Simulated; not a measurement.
## GaAs: what 6 defects on Ga sites do to their neighbours

Host: GaAs (zinc blende type, F-43m), a cell from the COD. Each run holds one defect in a supercell and relaxes the ions at the host's lattice; DFT with the program (plane waves and PAW, scalar-relativistic, PBE). Charged cells have a uniform background.

| defect | cell charge | atoms in the cell | neighbours in the host (Å) | after relaxing (Å) | change (%) | gap on the mesh (eV) |
| --- | --- | --- | --- | --- | --- | --- |
| Si for Ga | +1 | 54 | 4 As at 2.45 | 2.40 | -2.1 | 0.4 |
| Ti for Ga | +1 | 54 | 4 As at 2.45 | 2.46 | +0.6 | 0.5 |
| Zn for Ga | -1 | 54 | 4 As at 2.45 | 2.42 | -1.3 | 0.5 |
| Zr for Ga | +1 | 54 | 4 As at 2.45 | 2.57 | +5.2 | 0.7 |
| Sn for Ga | +1 | 54 | 4 As at 2.45 | 2.59 | +5.8 | 0.5 |
| Pb for Ga | -1 | 54 | 4 As at 2.45 | ? | ? | ? |

(1) Estimate the withheld values for Pb for Ga (-1).

Answers

(1) after relaxing (Å): 2.69; change (%): +9.8; gap on the mesh (eV): none. The neighbours move outwards for Zr for Ga (+1), Sn for Ga (+1) and Pb for Ga (-1). They move inwards for Si for Ga (+1) and Zn for Ga (-1). The widest shell is that of Pb for Ga (-1) (+9.8 %), the tightest that of Si for Ga (+1) (-2.1 %). Over the substituted atoms the rank correlation of the mean distance with the covalent radius of the new atom is 0.54; the charge of the cells differs too.

A straight line through the other 5 rows, mean distance = 2.164 + 0.229 × covalent radius (rms miss 0.06 Å), gives 2.50 Å for covalent radius = 1.46, inside the range of the rows; the run gives 2.69 Å, 0.19 Å above it.

The perfect cells hold 54 atoms, so the defects feel their images. No gap above 0.1 eV remains in the cell of Pb for Ga (-1), so the state there may be spread over the cell or only partly filled; the count of electrons, a small gap of the host in PBE or the small cell can cause that. The atoms started on their sites, so minima off the site may be missed. Runs in which the defect rebuilt its surroundings (a neighbour moved by more than 0.75 Å, or the shell split) are left out, so the table shows the tamer cases.

Run times: 6 timed runs behind this (inputs of 54 atoms) needed 1.7 to 6.2 min of wall time each (median 3 min), on 4 threads of various Arm Neoverse and Intel Xeon processors. Launch command: `dft run input.yaml --threads 4 --pin off --max-ram 8192MiB --backend cpu --events-out ev --progress --plain --runs-dir out`. The machines were shared, so the times are rough. The program was a development build.
